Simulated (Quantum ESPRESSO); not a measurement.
# AlAs (F-43m) in Quantum ESPRESSO: further runs, part 2 of 2

Quantum ESPRESSO 7.5. Earlier steps stand in the parts before.

## (3) Single point, LDA, 21.31 Å³/atom

The input, pw.in:

```
&CONTROL
  calculation = 'scf'
  prefix = 'pwscf'
  outdir = './tmp'
  pseudo_dir = './pseudo'
  tprnfor = .true.
  tstress = .true.
  disk_io = 'nowf'
/
&SYSTEM
  ibrav = 0
  nat = 2
  ntyp = 2
  ecutwfc = 80
  nbnd = 15
  occupations = 'smearing'
  smearing = 'fd'
  degauss = 0.00367493
/
&ELECTRONS
  conv_thr = 4d-10
  electron_maxstep = 120
  mixing_beta = 0.5
/
ATOMIC_SPECIES
As    74.9216 As.upf
Al    26.9815 Al.upf
CELL_PARAMETERS angstrom
   0.0000000000    2.7726205221    2.7726205221
   2.7726205221    0.0000000000    2.7726205221
   2.7726205221    2.7726205221    0.0000000000
ATOMIC_POSITIONS crystal
As     0.7500000000    0.7500000000    0.7500000000
Al     0.0000000000    0.0000000000    0.0000000000
K_POINTS automatic
8 8 8 0 0 0
```

Potentials or basis: PseudoDojo 0.4.1 SR LDA standard.

On the command line:

```bash
$ OMP_NUM_THREADS=1 pw.x -in pw.in > pw.out
```

Run time: 22 s. Hardware: 1 thread of Arm Neoverse V2, shared host; peak memory 0.09 GiB.

The run converged. Its results:

```
Free energy            : -2948.9378 eV
Pressure               : 3.4 GPa
Band gap on the k mesh : 1.25 eV, indirect (least direct gap 2.33 eV)
```

## (4) Single point, LDA, 21.77 Å³/atom

pw.in, as its differences from that of step 3:

```diff
@@ -28,5 +28,5 @@
 CELL_PARAMETERS angstrom
-   0.0000000000    2.7726205221    2.7726205221
-   2.7726205221    0.0000000000    2.7726205221
-   2.7726205221    2.7726205221    0.0000000000
+   0.0000000000    2.7921466621    2.7921466621
+   2.7921466621    0.0000000000    2.7921466621
+   2.7921466621    2.7921466621    0.0000000000
 ATOMIC_POSITIONS crystal
```

On the command line:

```bash
$ OMP_NUM_THREADS=1 pw.x -in pw.in > pw.out
```

Wall time 23 s (1 thread of Arm Neoverse V2, shared host); peak memory 0.09 GiB.

It converged, with:

| Quantity | Value |
| --- | --- |
| Free energy | -2948.9524 eV |
| Pressure | 1.6 GPa |
| Band gap on the k mesh | 1.29 eV, indirect (least direct gap 2.16 eV) |

## (5) Single point, LDA, 22.22 Å³/atom

pw.in, as its differences from that of step 4:

```diff
@@ -28,5 +28,5 @@
 CELL_PARAMETERS angstrom
-   0.0000000000    2.7921466621    2.7921466621
-   2.7921466621    0.0000000000    2.7921466621
-   2.7921466621    2.7921466621    0.0000000000
+   0.0000000000    2.8114034545    2.8114034545
+   2.8114034545    0.0000000000    2.8114034545
+   2.8114034545    2.8114034545    0.0000000000
 ATOMIC_POSITIONS crystal
```

On the command line:

```bash
$ OMP_NUM_THREADS=1 pw.x -in pw.in > pw.out
```

Run time: 23 s. Hardware: 1 thread of Arm Neoverse V2, shared host; peak memory 0.09 GiB.

Results (log left out):

- Free energy: -2948.9573 eV
- Pressure: -0.1 GPa
- Band gap on the k mesh: 1.32 eV, indirect (least direct gap 2.00 eV)

## (6) Single point, LDA, 22.67 Å³/atom

pw.in, as its differences from that of step 5:

```diff
@@ -28,5 +28,5 @@
 CELL_PARAMETERS angstrom
-   0.0000000000    2.8114034545    2.8114034545
-   2.8114034545    0.0000000000    2.8114034545
-   2.8114034545    2.8114034545    0.0000000000
+   0.0000000000    2.8304000000    2.8304000000
+   2.8304000000    0.0000000000    2.8304000000
+   2.8304000000    2.8304000000    0.0000000000
 ATOMIC_POSITIONS crystal
```

Potentials or basis: PseudoDojo 0.4.1 SR LDA standard.

On the command line:

```bash
$ OMP_NUM_THREADS=1 pw.x -in pw.in > pw.out
```

It took 23 s on 1 thread of Arm Neoverse V2, shared host; peak memory 0.09 GiB.

The run converged. Its results:

| Item | Value |
| --- | --- |
| Free energy | -2948.9535 eV |
| Pressure | -1.5 GPa |
| Band gap on the k mesh | 1.35 eV, indirect (least direct gap 1.84 eV) |

## (7) Single point, LDA, 23.13 Å³/atom

pw.in, as its differences from that of step 6:

```diff
@@ -28,5 +28,5 @@
 CELL_PARAMETERS angstrom
-   0.0000000000    2.8304000000    2.8304000000
-   2.8304000000    0.0000000000    2.8304000000
-   2.8304000000    2.8304000000    0.0000000000
+   0.0000000000    2.8491449171    2.8491449171
+   2.8491449171    0.0000000000    2.8491449171
+   2.8491449171    2.8491449171    0.0000000000
 ATOMIC_POSITIONS crystal
```

On the command line:

```bash
$ OMP_NUM_THREADS=1 pw.x -in pw.in > pw.out
```

Wall time 23 s (1 thread of Arm Neoverse V2, shared host); peak memory 0.09 GiB.

It converged, with:

- Free energy: -2948.9418 eV
- Pressure: -2.8 GPa
- Band gap on the k mesh: 1.38 eV, indirect (least direct gap 1.68 eV)

## (8) Single point, LDA, 23.58 Å³/atom

pw.in, as its differences from that of step 7:

```diff
@@ -28,5 +28,5 @@
 CELL_PARAMETERS angstrom
-   0.0000000000    2.8491449171    2.8491449171
-   2.8491449171    0.0000000000    2.8491449171
-   2.8491449171    2.8491449171    0.0000000000
+   0.0000000000    2.8676463766    2.8676463766
+   2.8676463766    0.0000000000    2.8676463766
+   2.8676463766    2.8676463766    0.0000000000
 ATOMIC_POSITIONS crystal
```

On the command line:

```bash
$ OMP_NUM_THREADS=1 pw.x -in pw.in > pw.out
```

Run time: 23 s. Hardware: 1 thread of Arm Neoverse V2, shared host; peak memory 0.09 GiB.

It converged, with:

```
Free energy            : -2948.9230 eV
Pressure               : -4.0 GPa
Band gap on the k mesh : 1.41 eV, indirect (least direct gap 1.54 eV)
```

## (9) Single point, LDA, 24.04 Å³/atom

pw.in, as its differences from that of step 8:

```diff
@@ -28,5 +28,5 @@
 CELL_PARAMETERS angstrom
-   0.0000000000    2.8676463766    2.8676463766
-   2.8676463766    0.0000000000    2.8676463766
-   2.8676463766    2.8676463766    0.0000000000
+   0.0000000000    2.8859121326    2.8859121326
+   2.8859121326    0.0000000000    2.8859121326
+   2.8859121326    2.8859121326    0.0000000000
 ATOMIC_POSITIONS crystal
```

Potentials or basis: PseudoDojo 0.4.1 SR LDA standard.

On the command line:

```bash
$ OMP_NUM_THREADS=1 pw.x -in pw.in > pw.out
```

Wall time 23 s (1 thread of Arm Neoverse V2, shared host); peak memory 0.09 GiB.

The run converged. Its results:

```
Free energy            : -2948.8979 eV
Pressure               : -5.1 GPa
Band gap on the k mesh : 1.39 eV, direct
```

## (10) Equation of state, LDA

This step only gathers the single runs of the series.

Results:

```
Equilibrium volume                      : 22.24 Å³/atom
Bulk modulus                            : 75 GPa
Pressure derivative of the bulk modulus : 4.3
```

Energy against volume, from the lowest point:
```csv
volume (Å³/atom),energy (meV/atom)
21.314,9.77
21.768,2.45
22.221,0.00
22.675,1.92
23.128,7.76
23.582,17.14
24.035,29.68
```

LDA usually gives volumes a few per cent too small. Zero-point motion and thermal expansion aren't in these numbers.
